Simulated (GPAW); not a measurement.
# TePb (Fm-3m) in GPAW: settings compared, part 3 of 3

GPAW 26.7.0.

## 5. Equation of state, PBE

run.py

```python
from ase.eos import EquationOfState
from ase.io import Trajectory, read
from ase.units import GPa
from gpaw import GPAW, PW

atoms = read('TePb.xyz')

traj = Trajectory('eos.traj', 'w')
volumes, energies = [], []
for x in [0.94, 0.96, 0.98, 1.0, 1.02, 1.04, 1.06]:
    a = atoms.copy()
    a.set_cell(atoms.cell * x**(1 / 3), scale_atoms=True)
    calc = GPAW(mode=PW(600),
                xc='PBE',
                kpts={'size': (6, 6, 6), 'gamma': True},
                occupations={'name': 'fermi-dirac', 'width': 0.05},
                nbands=19,
                convergence={'density': 1e-05, 'energy': 1e-05},
                maxiter=150,
                txt=f'eos-{x:.2f}.txt')
    a.calc = calc
    energies.append(a.get_potential_energy(force_consistent=True))
    volumes.append(a.get_volume())
    p = -a.get_stress()[:3].mean() / GPa
    calc.write(f'eos-{x:.2f}.gpw')
    traj.write(a)
    print(f'{x:.2f} {volumes[-1]:10.4f} A^3 {energies[-1]:14.6f} eV {p:9.3f} GPa', flush=True)

v0, e0, B = EquationOfState(volumes, energies, eos='birchmurnaghan').fit()
print(f'V0 = {v0:.4f} A^3, E0 = {e0:.6f} eV, B0 = {B / GPa:.2f} GPa')
```

TePb.xyz

```xyz
2
Lattice="0.0000000000 3.2310000000 3.2310000000 3.2310000000 0.0000000000 3.2310000000 3.2310000000 3.2310000000 0.0000000000" Properties=species:S:1:pos:R:3 pbc="T T T"
Pb     0.0000000000      0.0000000000      0.0000000000
Te     3.2310000000      3.2310000000      3.2310000000
```

Potentials or basis: GPAW PAW data sets (gpaw-data 1.2.1), pw.

Started as:

```sh
OMP_NUM_THREADS=1 python run.py
```

The program printed:

```text
__  _  _
 | _ |_)|_||  |
 |__||  | ||/\| - 26.7.0

Input parameters:
  mode=PW(ecut=600.0),
  convergence={'density': 1e-05, 'energy': 1e-05},
  kpts=MonkhorstPack(size=(6, 6, 6), gamma=True),
  maxiter=150,
  nbands=19,
  occupations=Occupations(name='fermi-dirac', width=0.05),
  xc=XC(name='PBE')

Diagonalizing LCAO Hamiltonian
Converting LCAO to pw mode

                 Te

       Pb

Atoms  # Å, Bohr magnetons
|   | symbol |        x |        y |        z |    initial magnetic moments |
|---|--------|----------|----------|----------|-----------------------------|
| 0 |     Pb | 0.000000 | 0.000000 | 0.000000 | ( 0.0000,  0.0000,  0.0000) |
| 1 |     Te | 3.187332 | 3.187332 | 3.187332 | ( 0.0000,  0.0000,  0.0000) |

Unit cell  # Å
| periodic |        x |        y |        z |  lengths |    angles |
|----------|----------|----------|----------|----------|-----------|
|      yes | 0.000000 | 3.187332 | 3.187332 | 4.507569 | 60.000000 |
|      yes | 3.187332 | 0.000000 | 3.187332 | 4.507569 | 60.000000 |
|      yes | 3.187332 | 3.187332 | 0.000000 | 4.507569 | 60.000000 |

Number of symmetries: 48
Symmetry operations  # r_c * U_cc + t_c -> r_c
|    | kind |            matrix            |
|----|------|------------------------------|
|  0 |  σ   |  1, 0, 0,  1, 0,-1,  1,-1, 0 |
|  1 |  C2  |  1, 0, 0,  1,-1, 0,  1, 0,-1 |
|  2 |  E   |  1, 0, 0,  0, 1, 0,  0, 0, 1 |
|  3 |  σ   |  1, 0, 0,  0, 0, 1,  0, 1, 0 |
|  4 |  C4  |  1, 0,-1,  1, 0, 0,  1,-1, 0 |
|  5 |  S6  |  1, 0,-1,  1,-1, 0,  1, 0, 0 |
|  6 |  σ   |  1, 0,-1,  0, 1,-1,  0, 0,-1 |
[... 161 lines left out ...]
poisson solver:
  ecut: 4800.0  # eV

xc functional:
  name: PBE with 2 nearest neighbor stencil

convergence criteria:
- Maximum integral of absolute [dens]ity change: 1e-05 electrons / valence electron
- Maximum [total energy] change in last 3 cyles: 1e-05 eV / valence electron
- Maximum integral of absolute [eigenst]ate change: 4e-08 eV^2 / valence electron
maximum number of iterations: 150

SCF iterations
|iter     | |      energy | eigst |  dens |
|---------|-|-------------|-------|-------|
|iter:   1| |   -7.841887 | -0.11 |       |
|iter:   2| |   -7.824612 | -2.00 | -1.38 |
|iter:   3| |   -7.750507 | -2.18 | -1.42 |
|iter:   4| |   -7.752075 | -3.76 | -2.02 |
|iter:   5| |   -7.752468 | -4.36 | -2.46 |
|iter:   6| |   -7.752478 | -5.85 | -3.32 |
|iter:   7| |   -7.752479c| -6.76 | -3.83 |
|iter:   8| |   -7.752479c| -7.87c| -4.64 |
|iter:   9| |   -7.752479c| -8.02c| -5.41c|

Converged in 9 steps
Energy contributions relative to reference atoms: (reference = -752065.146798)

Energy contributions:
  Kinetic:          23.521531
  Coulomb:         -23.130064
  Zero:              0.139411
  External:          0.000000
  Xc:               -8.283323
  Entropy:          -0.000067
  Spinorbit:         0.000000
  ----------------------------
  Free energy:      -7.752513
  Extrapolated:     -7.752479

dipole moment: (-26.949007, -26.949007, -26.949007)  # |e|*Ang

Fermi level: 6.552
Eigenvalues  # (at kpt = [0.000, 0.000, 0.000])
| band index |      eig [eV] | occ [0-2] |
|------------|---------------|-----------|
|          0 |       -10.583 |     2.000 |
|        ... |               |           |
|          2 |       -10.567 |     2.000 |
|          3 |       -10.567 |     2.000 |
|          4 |       -10.567 |     2.000 |
|          5 |        -6.136 |     2.000 |
|          6 |         0.791 |     2.000 |
|          7 |         4.685 |     2.000 |
[... 9 lines left out ...]
|         17 |        14.016 |     0.000 |
|         18 |        14.272 |     0.000 |

Gap: 0.596 eV
Transition (v -> c):
  (s=0, k=15, n=9, [0.50, 0.50, 0.50]) -> (s=0, k=15, n=10, [0.50, 0.50, 0.50])
No difference between direct/indirect transitions

Stress tensor  # eV/Ang^3
|         x |         y |         z |
|-----------|-----------|-----------|
| -0.024741 |  0.000000 |  0.000000 |
|  0.000000 | -0.024741 |  0.000000 |
|  0.000000 |  0.000000 | -0.024741 |

# Writing to eos-0.96.gpw (mode='')
```

Run time: 84 s. Hardware: 1 thread of AMD EPYC 7B13 (Zen 3), shared host; peak memory 0.28 GiB.

Results:

| Item | Value |
| --- | --- |
| Equilibrium volume | 35.23 Å³/atom |
| Bulk modulus | 39 GPa |
| Pressure derivative of the bulk modulus | 4.5 |

Energy against volume, from the lowest point:
```csv
volume (Å³/atom),energy (meV/atom)
31.706,51.85
32.380,32.58
33.055,18.23
33.730,8.31
34.404,2.37
35.079,0.00
35.753,0.85
```

## 6. Band structure, LDA, spin-orbit coupling, no magnetisation

run.py

```python
import numpy as np
from ase import Atoms
from ase.dft.bandgap import bandgap
from ase.io import write
from ase.units import GPa
from gpaw import GPAW, PW
from gpaw.spinorbit import soc_eigenstates

atoms = Atoms(['Pb', 'Te'],
              cell=[[0.0, 3.231, 3.231],
                    [3.231, 0.0, 3.231],
                    [3.231, 3.231, 0.0]],
              scaled_positions=[[0.0, 0.0, 0.0],
                                [0.5, 0.5, 0.5]],
              pbc=True)

calc = GPAW(mode=PW(600),
            xc='LDA',
            kpts={'size': (6, 6, 6), 'gamma': True},
            occupations={'name': 'fermi-dirac', 'width': 0.05},
            nbands=19,
            convergence={'density': 1e-05, 'energy': 1e-05},
            maxiter=150,
            txt='gpaw.txt')
atoms.calc = calc
energy = atoms.get_potential_energy()
forces = atoms.get_forces()
stress = atoms.get_stress()
calc.write('gs.gpw')
write('result.traj', atoms)
print(f'Energy: {energy:.6f} eV')
print('Forces (eV/A):')
print(forces.round(4))
print('Stress (GPa):', (stress / GPa).round(3))
print('Fermi level:', round(calc.get_fermi_level(), 4), 'eV')
print(f'Gap: {bandgap(calc)[0]:.4f} eV, direct: {bandgap(calc, direct=True)[0]:.4f} eV')

path = atoms.cell.bandpath('GXWKGLUWLK,UX', npoints=100, eps=1e-4)
bs_calc = calc.fixed_density(kpts=path, symmetry='off', nbands=32,
                             convergence={'bands': 'CBM+6.0', 'eigenstates': 1e-6}, txt='bands.txt')
bs = bs_calc.band_structure()
bs.write('bs.json')
print(f'Gap on the path: {bandgap(bs_calc)[0]:.4f} eV')

soc = soc_eigenstates(bs_calc, theta=0, phi=0)
np.savetxt('soc_bands.dat', soc.eigenvalues(), fmt='%.4f')
mesh = soc_eigenstates('gs.gpw', theta=0, phi=0)
np.savetxt('soc_mesh.dat', mesh.eigenvalues(), fmt='%.4f')
print('Fermi level with spin-orbit coupling:', round(mesh.fermi_level, 4), 'eV')
```

Potentials or basis: the program's PAW data sets (release 1.2.1) made for this functional, pw.

Started as:

```sh
OMP_NUM_THREADS=1 python run.py
```

Wall time 74 s (1 thread of AMD EPYC 7B13 (Zen 3), shared host); peak memory 0.38 GiB.

The run converged. Its results:

```yaml
Free_energy: -9.0933 eV
Pressure: -2.0 GPa
Band_gap_on_the_k_mesh: 0.16 eV, indirect (least direct gap 0.43 eV)
Band_gap_along_the_path: 0.11 eV, indirect (least direct gap 0.35 eV)
```

Levels at the corners of the path, in eV from the valence-band top:
```tsv
point	band 16	band 17	band 18	band 19	band 20	band 21	band 22	band 23	band 24	band 25
Γ	-2.24	-0.90	-0.89	-0.89	-0.89	2.17	2.19	4.86	4.86	4.87
X	-4.57	-3.28	-3.28	-2.39	-2.39	3.32	3.32	4.25	4.25	6.30
W	-3.96	-3.78	-3.78	-0.32	-0.32	1.39	1.39	5.18	5.18	5.27
K	-4.20	-2.66	-2.66	-1.81	-1.81	2.87	2.87	4.14	4.14	5.17
Γ	-2.24	-0.90	-0.89	-0.89	-0.89	2.17	2.19	4.86	4.86	4.87
L	-1.26	-0.55	-0.55	-0.37	-0.37	0.13	0.13	1.32	1.32	1.91
U	-4.20	-2.66	-2.66	-1.81	-1.81	2.87	2.87	4.14	4.14	5.17
W	-3.96	-3.78	-3.78	-0.32	-0.32	1.39	1.39	5.18	5.18	5.27
L	-1.26	-0.55	-0.55	-0.37	-0.37	0.13	0.13	1.32	1.32	1.91
K	-4.20	-2.66	-2.66	-1.81	-1.81	2.87	2.87	4.14	4.14	5.17
U	-4.20	-2.66	-2.66	-1.81	-1.81	2.87	2.87	4.14	4.14	5.17
X	-4.57	-3.28	-3.28	-2.39	-2.39	3.32	3.32	4.25	4.25	6.30
```

Caveat: spin-orbit coupling was added after a scalar SCF, so levels and gaps hold it while energy, forces, pressure and moments don't; this program's spin-orbit splittings come out too wide for heavy elements.

## 7. Summary

```csv
task,level,potentials or basis,spin,band path,band points,spin axis theta (degrees),spin axis phi (degrees),soc after scf,gap on the mesh (eV),pressure (GPa)
equation of state,RPBE,"the program's PAW data sets (release 1.2.1) made for this functional, pw",off,-,-,-,-,-,-,-
band structure,vdW-DF-cx,"GPAW PAW data sets (gpaw-data 1.2.1), pw","SOC, no magnetisation","GXWKGLUWLK,UX",80,0,0,second variation,0.18,-
band structure,WC,"PAW data sets generated in the run's folder for this functional, pw","SOC, no magnetisation","GXWKGLUWLK,UX",60,0,0,second variation,0.17,-0.6
equation of state,PBE,"GPAW PAW data sets (gpaw-data 1.2.1), pw",off,-,-,-,-,-,-,-
band structure,LDA,"the program's PAW data sets (release 1.2.1) made for this functional, pw","SOC, no magnetisation","GXWKGLUWLK,UX",100,0,0,second variation,0.16,-2.0
```

Alike in all rows: cell as given; k mesh 6 × 6 × 6; cutoff (eV) 600; smearing fermi-dirac 0.05 eV.

Caveats: spin-orbit coupling was added after a scalar SCF, so levels and gaps hold it while energy, forces, pressure and moments don't (some runs); this program's spin-orbit splittings come out too wide for heavy elements (some runs); the minimum lies near or beyond the end of the volumes run (some runs); the PAW data sets were made with another functional, which shifts forces and pressure a little (some runs).

Absolute energies hang on the potentials; compare differences alone.

## 8. How close it comes

Step 3. A measured direct gap of TePb is 0.19 eV (direct; 4.2 K; a printed reference work, monograph); the calculated 0.31 eV misses it by +0.12 eV. The value is that of vdW-DF-cx, without temperature or zero-point motion.

Step 4. Measured direct gap of TePb: 0.19 eV (direct; 4.2 K; a printed reference work, monograph). This calculation gives 0.36 eV (+0.17 eV). The value is that of WC, without temperature or zero-point motion.

Step 6. Measured direct gap of TePb: 0.19 eV (direct; 4.2 K; a printed reference work, monograph). This calculation gives 0.35 eV (+0.16 eV). The value is that of LDA, without temperature or zero-point motion.
